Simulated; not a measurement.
ZrS: single point with PBE

Crystal: ZrS.

```xyz
2
Lattice="0.0000 2.6250 2.6250 2.6250 0.0000 2.6250 2.6250 2.6250 0.0000" Properties=species:S:1:pos:R:3 pbc="T T T"
Zr    0.0000    0.0000    0.0000
S     2.6250    2.6250    2.6250
```

```yaml
Program: an electronic-structure code
Task: single point
Functional: PBE
Potentials_or_basis: built-in PAW
Cutoff: "420 eV (not typed: the program's choice for these potentials)"
k_mesh: 9 × 9 × 9
Occupations: gaussian, width 0.012 eV
Spin: no spin polarisation
```

```yaml
Pressure: -1.7 GPa
Band_gap_on_the_k_mesh: none (metal or under the smearing width)
```

Levels at points of the mesh, in eV from the Fermi level:
```
           k point  band 5  band 6  band 7  band 8  band 9  band 10  band 11  band 12  band 13  band 14
(0.00, 0.00, 0.00)  -15.84   -3.53   -3.53   -3.53   -1.32    -1.32    -1.32    -0.65    -0.65     1.88
```

It took 1.1 s on 2 threads of Arm Neoverse V1 (shared host), peak memory 0.3 GiB.
